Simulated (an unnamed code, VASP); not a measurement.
**GaP: VASP beside the unnamed code**

Contents of INCAR:

```
ALGO = Normal ; EDIFF = 1E-6
EDIFFG = -0.002 ; ENCUT = 600
IBRION = 2 ; ISIF = 3
ISMEAR = 0 ; LASPH = True
LCHARG = False ; LREAL = False
LWAVE = False ; NELM = 100
NSW = 100 ; PREC = Accurate
SIGMA = 0.02
```

Contents of KPOINTS:

```
k-points
0
Gamma
  9 9 4
```

POSCAR

```
GaP
1.0
    3.8417188846      0.0000000000      0.0000000000
   -1.9208594423      3.3270261483      0.0000000000
    0.0000000000      0.0000000000      6.3329327300
Ga P
2 2
Direct
    0.6666666700      0.3333333300      0.5000544900
    0.3333333300      0.6666666700      0.0000544900
    0.6666666700      0.3333333300      0.8739455100
    0.3333333300      0.6666666700      0.3739455100
```

Input for the unnamed code:

```yaml
crystal:
  lattice:
    - [3.8417188846, 0.0, 0.0]
    - [-1.9208594423, 3.3270261483, 0.0]
    - [0.0, 0.0, 6.33293273]
  atoms:
    - { symbol: Ga, position: [0.66666667, 0.33333333, 0.50005449] }
    - { symbol: Ga, position: [0.33333333, 0.66666667, 5.449e-05] }
    - { symbol: P, position: [0.66666667, 0.33333333, 0.87394551] }
    - { symbol: P, position: [0.33333333, 0.66666667, 0.37394551] }
basis:
  ecutwfc: 420
kpoints:
  mp_grid: { grid: [9, 9, 4] }
hamiltonian:
  xc: lda
scf:
  occupations: { method: gaussian, width: 0.02 }
  mixing: { beta: 0.2 }
  n_extra_bands: 16
output:
  forces: true
  stress: true
  eigenvalues: true
  write_density: true
  write_potential: true
  elf: true
  volumetric_format: npy
relax:
  adjacent_minimum: "off"
  f_tol: 0.002
  max_steps: 80
  cell: { stress_tol: 0.02 }
```

Measurements of this composition are mostly on another form, of space group No. 216.

Alike in both runs: task relaxation of cell and atoms; functional LDA; k mesh 9 × 9 × 4; occupations gaussian, width 0.02 eV; no spin polarisation.

|  | VASP | unnamed code |
| --- | --- | --- |
| version | VASP 6.6.1 | unnamed code |
| potentials or method | VASP PAW LDA potentials, release 64 (Ga_d, P) | scalar-relativistic, plane waves, PAW |
| plane-wave cutoff (eV) | 600 | 420 |
| valence electrons in the cell | 36 | 36 |

|  | VASP | unnamed code | unnamed code less VASP |
| --- | --- | --- | --- |
| gap on the k mesh at the Fermi level, each at its own relaxed structure (eV) | 1.30 | 1.29 | -0.013 |
| relaxed volume (Å³/atom) | 19.60 | 19.58 | -0.023 |
| relaxed cell length with the largest relative difference (Å) | 6.268 | 6.265 | -0.0028 |
| energy change over the relaxation (meV/atom) | -6 | -6 | -0.4 |

Caveats: an odd mesh through Γ misses points on the zone boundary, where band edges often lie.

Cost of the runs:

|  | VASP | unnamed code |
| --- | --- | --- |
| wall time | not given | 52 s |
| run on | 1 core | 1 thread |
| processor | Intel Xeon Platinum 8488C (Sapphire Rapids) | Arm Neoverse V1 |
| launch command | `mpirun -np 1 vasp_std > vasp.out` | `dft run input.yaml --threads 1 --pin off --max-ram 3072MiB --backend cpu --events-out ev --progress --plain --runs-dir out` |

Each run was timed once on a shared host, so it is rough. The unnamed code's time covers its whole relaxation, of 5 steps. The unnamed code was a development build.
